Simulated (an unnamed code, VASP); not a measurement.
## YN: VASP beside the unnamed code

```
CELL_PARAMETERS angstrom
0.00000 2.63358 2.34096
2.63358 0.00000 2.34096
2.63358 2.63358 0.00000
ATOMIC_POSITIONS crystal
Y 0.00000 0.00000 0.00000
N 0.50000 0.50000 0.50000
```

Change from the starting cell: strain +0.080 along x and y, -0.040 along z, atoms carried along.

Alike in both runs: task single point; functional LDA; k mesh 12 × 12 × 12; occupations gaussian, width 0.03 eV; no spin polarisation.

|  | VASP | unnamed code |
| --- | --- | --- |
| version | VASP 6.6.1 | unnamed code |
| potentials or method | VASP PAW LDA potentials, release 64 (Y_sv, N) | scalar-relativistic, plane waves, PAW |
| plane-wave cutoff (eV) | 520 | 420 |
| valence electrons in the cell | 16 | 16 |

|  | VASP | unnamed code | unnamed code less VASP |
| --- | --- | --- | --- |
| gap on the k mesh at the Fermi level (eV) | none | none | - |
| pressure (GPa) | -15.6 | -15.8 | -0.15 |
| largest component of the traceless stress (GPa) | 12.94 | 12.82 | -0.125 |

A gap of «none» marks a metal or a gap that the smearing closes.

Caveats: so large a pressure means that the cell lies far from this level's equilibrium, or that cutoff or potentials fall short (VASP).

How long it took:

|  | VASP | unnamed code |
| --- | --- | --- |
| wall time | not given | 5 s |
| run on | 1 core | 1 thread |
| processor | Intel Xeon Platinum 8488C (Sapphire Rapids) | Arm Neoverse N1 |
| launch command | `mpirun -np 1 vasp_std > vasp.out` | `dft run input.yaml --threads 1 --pin off --max-ram 1228MiB --backend cpu --events-out ev --progress --plain --runs-dir out` |

Each time is that of a single run on a shared host, so it is rough. A time includes anything else that the run computed. The unnamed code was a development build. These times show the scale of the cost.
